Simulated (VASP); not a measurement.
# GaN: gap at finite temperature by random displaced supercells

GaN, P6_3mc (no. 186), 4 atoms in the cell. PBEsol, Monte Carlo sampling of harmonic displacements in a supercell; PAW potentials Ga_d, N (PBE set).

Variation: 12 random structures at 600.0 K; Supercell: 3 × 3 × 2; Temperature of the samples (K): 600; Quantum statistics: yes.

## Input

INCAR.step1:
```
ALGO     = Normal         # electronic algorithm
EDIFF    = 1E-8           # SCF threshold, eV
EDIFFG   = -0.001         # ionic threshold
EFERMI   = MIDGAP       
ENCUT    = 460            # plane-wave cutoff, eV
GGA      = PS             # functional
IBRION   = 2              # ionic algorithm
ISIF     = 3              # what is computed and relaxed
ISMEAR   = 0              # smearing method
LASPH    = True           # aspherical terms in the spheres
LCHARG   = False          # write CHGCAR
LREAL    = False          # projectors in reciprocal space
LWAVE    = False          # write WAVECAR
NELM     = 100            # most SCF steps
NSW      = 60             # ionic steps
PREC     = Accurate       # precision mode
SIGMA    = 0.01           # smearing width, eV
```

INCAR.step2, as INCAR.step1 but for:
```
- EDIFF = 1E-8
- EDIFFG = -0.001
- IBRION = 2
- ISIF = 3
- NSW = 60
+ EDIFF = 1E-7
+ IBRION = 6
+ KPAR = 2
+ NFREE = 2
+ NSW = 1
+ PHON_LBOSE = True
+ PHON_LMC = True
+ PHON_NSTRUCT = 12
+ POTIM = 0.015
+ TEBEG = 600.0
```

INCAR.step3:
```
ALGO     = Normal         # electronic algorithm
EDIFF    = 1E-6           # SCF threshold, eV
EFERMI   = MIDGAP       
ENCUT    = 460            # plane-wave cutoff, eV
GGA      = PS             # functional
ISMEAR   = 0              # smearing method
LASPH    = True           # aspherical terms in the spheres
LCHARG   = False          # write CHGCAR
LREAL    = Auto         
LWAVE    = False          # write WAVECAR
NBANDS   = 348            # bands
NCORE    = 2            
NELM     = 100            # most SCF steps
PREC     = Normal         # precision mode
SIGMA    = 0.01           # smearing width, eV
```

KPOINTS.step1:
```
k-points
0
Gamma
  11 11 6
```

KPOINTS.step2:
```
Automatic mesh
0
Gamma
  2 2 2
  0 0 0
```

POSCAR.step1:
```
GaN
1.0
    3.1800000000      0.0000000000      0.0000000000
   -1.5900000000      2.7539607840      0.0000000000
    0.0000000000      0.0000000000      5.1660000000
Ga N
2 2
Direct
    0.6666666667      0.3333333333      0.5000000000
    0.3333333333      0.6666666667      0.0000000000
    0.6666666667      0.3333333333      0.8750000000
    0.3333333333      0.6666666667      0.3750000000
```

POSCAR.step2:
```
Ga N
 1.0000000000000000
     9.5341595004830459    0.0000000000000000    0.0000000000000000
    -4.7670797502415230    8.2568243310477190    0.0000000000000000
     0.0000000000000000    0.0000000000000000   10.3569808520868580
 Ga  N
  36  36
Direct
  0.2222222222333343  0.1111111110999990  0.2496026469574705
  0.2222222222333343  0.1111111110999990  0.7496026469574706
  0.2222222222333343  0.4444444444333323  0.2496026469574705
  0.2222222222333343  0.4444444444333323  0.7496026469574706
  0.2222222222333344  0.7777777777666657  0.2496026469574705
  0.2222222222333344  0.7777777777666657  0.7496026469574706
  0.5555555555666677  0.1111111110999990  0.2496026469574705
  0.5555555555666677  0.1111111110999990  0.7496026469574706
  0.5555555555666677  0.4444444444333323  0.2496026469574705
  0.5555555555666677  0.4444444444333323  0.7496026469574706
  0.5555555555666677  0.7777777777666657  0.2496026469574705
  0.5555555555666677  0.7777777777666657  0.7496026469574706
  0.8888888889000010  0.1111111110999990  0.2496026469574705
  0.8888888889000010  0.1111111110999990  0.7496026469574706
  0.8888888889000010  0.4444444444333323  0.2496026469574705
  0.8888888889000010  0.4444444444333323  0.7496026469574706
  0.8888888889000010  0.7777777777666657  0.2496026469574705
  0.8888888889000010  0.7777777777666657  0.7496026469574706
  0.1111111110999990  0.2222222222333343  0.4996026469574705
  0.1111111110999990  0.2222222222333343  0.9996026469574704
  0.1111111110999990  0.5555555555666676  0.4996026469574705
  0.1111111110999990  0.5555555555666676  0.9996026469574704
  0.1111111110999990  0.8888888889000010  0.4996026469574705
  0.1111111110999990  0.8888888889000010  0.9996026469574704
  0.4444444444333323  0.2222222222333343  0.4996026469574705
  0.4444444444333323  0.2222222222333343  0.9996026469574704
  0.4444444444333323  0.5555555555666676  0.4996026469574705
  0.4444444444333323  0.5555555555666676  0.9996026469574704
  0.4444444444333323  0.8888888889000010  0.4996026469574705
  0.4444444444333323  0.8888888889000010  0.9996026469574704
  0.7777777777666656  0.2222222222333343  0.4996026469574705
  0.7777777777666656  0.2222222222333343  0.9996026469574704
  0.7777777777666655  0.5555555555666676  0.4996026469574705
  0.7777777777666655  0.5555555555666676  0.9996026469574704
  0.7777777777666657  0.8888888889000010  0.4996026469574705
  0.7777777777666657  0.8888888889000010  0.9996026469574704
  0.2222222222333343  0.1111111110999990  0.4378973530425294
  0.2222222222333343  0.1111111110999990  0.9378973530425294
  0.2222222222333343  0.4444444444333323  0.4378973530425294
  0.2222222222333343  0.4444444444333323  0.9378973530425294
  0.2222222222333344  0.7777777777666657  0.4378973530425294
  0.2222222222333344  0.7777777777666657  0.9378973530425294
  0.5555555555666677  0.1111111110999990  0.4378973530425294
  0.5555555555666677  0.1111111110999990  0.9378973530425294
  0.5555555555666677  0.4444444444333323  0.4378973530425294
  0.5555555555666677  0.4444444444333323  0.9378973530425294
  0.5555555555666677  0.7777777777666657  0.4378973530425294
  0.5555555555666677  0.7777777777666657  0.9378973530425294
  0.8888888889000010  0.1111111110999990  0.4378973530425294
  0.8888888889000010  0.1111111110999990  0.9378973530425294
  0.8888888889000010  0.4444444444333323  0.4378973530425294
  0.8888888889000010  0.4444444444333323  0.9378973530425294
  0.8888888889000010  0.7777777777666657  0.4378973530425294
  0.8888888889000010  0.7777777777666657  0.9378973530425294
  0.1111111110999990  0.2222222222333343  0.1878973530425294
  0.1111111110999990  0.2222222222333343  0.6878973530425294
  0.1111111110999990  0.5555555555666676  0.1878973530425294
  0.1111111110999990  0.5555555555666676  0.6878973530425294
  0.1111111110999990  0.8888888889000010  0.1878973530425294
  0.1111111110999990  0.8888888889000010  0.6878973530425294
  0.4444444444333323  0.2222222222333343  0.1878973530425294
  0.4444444444333323  0.2222222222333343  0.6878973530425294
  0.4444444444333323  0.5555555555666676  0.1878973530425294
  0.4444444444333323  0.5555555555666676  0.6878973530425294
  0.4444444444333323  0.8888888889000010  0.1878973530425294
  0.4444444444333323  0.8888888889000010  0.6878973530425294
  0.7777777777666656  0.2222222222333343  0.1878973530425294
  0.7777777777666656  0.2222222222333343  0.6878973530425294
  0.7777777777666655  0.5555555555666676  0.1878973530425294
  0.7777777777666655  0.5555555555666676  0.6878973530425294
  0.7777777777666657  0.8888888889000010  0.1878973530425294
  0.7777777777666657  0.8888888889000010  0.6878973530425294
```

Commands (each step's output is kept before the next begins; the step before writes the POSCAR.T files):
```
cat potpaw_PBE.64/Ga_d/POTCAR potpaw_PBE.64/N/POTCAR > POTCAR
cp INCAR.step1 INCAR
cp KPOINTS.step1 KPOINTS
cp POSCAR.step1 POSCAR
mpirun -np 8 vasp_std > vasp.out
cp CONTCAR POSCAR
cp INCAR.step2 INCAR
cp KPOINTS.step2 KPOINTS
cp POSCAR.step2 POSCAR
mpirun -np 8 vasp_std > vasp.out
cp INCAR.step3 INCAR
mpirun -np 8 vasp_std > vasp.out
cp POSCAR.T=600.10 POSCAR
mpirun -np 8 vasp_std > vasp.out
cp POSCAR.T=600.1 POSCAR
mpirun -np 8 vasp_std > vasp.out
cp POSCAR.T=600.11 POSCAR
mpirun -np 8 vasp_std > vasp.out
cp POSCAR.T=600.12 POSCAR
mpirun -np 8 vasp_std > vasp.out
cp POSCAR.T=600.2 POSCAR
mpirun -np 8 vasp_std > vasp.out
cp POSCAR.T=600.3 POSCAR
mpirun -np 8 vasp_std > vasp.out
cp POSCAR.T=600.4 POSCAR
mpirun -np 8 vasp_std > vasp.out
cp POSCAR.T=600.5 POSCAR
mpirun -np 8 vasp_std > vasp.out
cp POSCAR.T=600.6 POSCAR
mpirun -np 8 vasp_std > vasp.out
cp POSCAR.T=600.7 POSCAR
mpirun -np 8 vasp_std > vasp.out
cp POSCAR.T=600.8 POSCAR
mpirun -np 8 vasp_std > vasp.out
cp POSCAR.T=600.9 POSCAR
mpirun -np 8 vasp_std > vasp.out
```

## Result

- Mean change of the gap (meV): -171
- Standard error (meV): 7

Gap at the supercell's Gamma point:

| sample | averaged edges (eV) | extreme levels (eV) | change (meV) |
|---|---|---|---|
| 1 | 1.723 | 1.713 | -197.8 |
| 2 | 1.779 | 1.767 | -141.2 |
| 3 | 1.752 | 1.747 | -168.0 |
| 4 | 1.729 | 1.724 | -191.8 |
| 5 | 1.718 | 1.708 | -202.1 |
| 6 | 1.719 | 1.695 | -201.5 |
| 7 | 1.728 | 1.698 | -192.8 |
| 8 | 1.774 | 1.764 | -146.3 |
| 9 | 1.774 | 1.760 | -146.9 |
| 10 | 1.758 | 1.725 | -162.4 |
| 11 | 1.784 | 1.774 | -136.1 |
| 12 | 1.757 | 1.708 | -163.7 |

Limits: The shift is that of supercells of 72 atoms and isn't converged in their size; A dozen random samples leave the standard error given; the gap is that between states which the supercell folds onto Gamma, and can miss the true band edges; in this polar crystal the coupling to long waves, often the larger part of the shift, is missing.

VASP 6.6.1 took 7940 s on 8 cores (Intel Xeon 6975P-C (Granite Rapids)), a shared host.
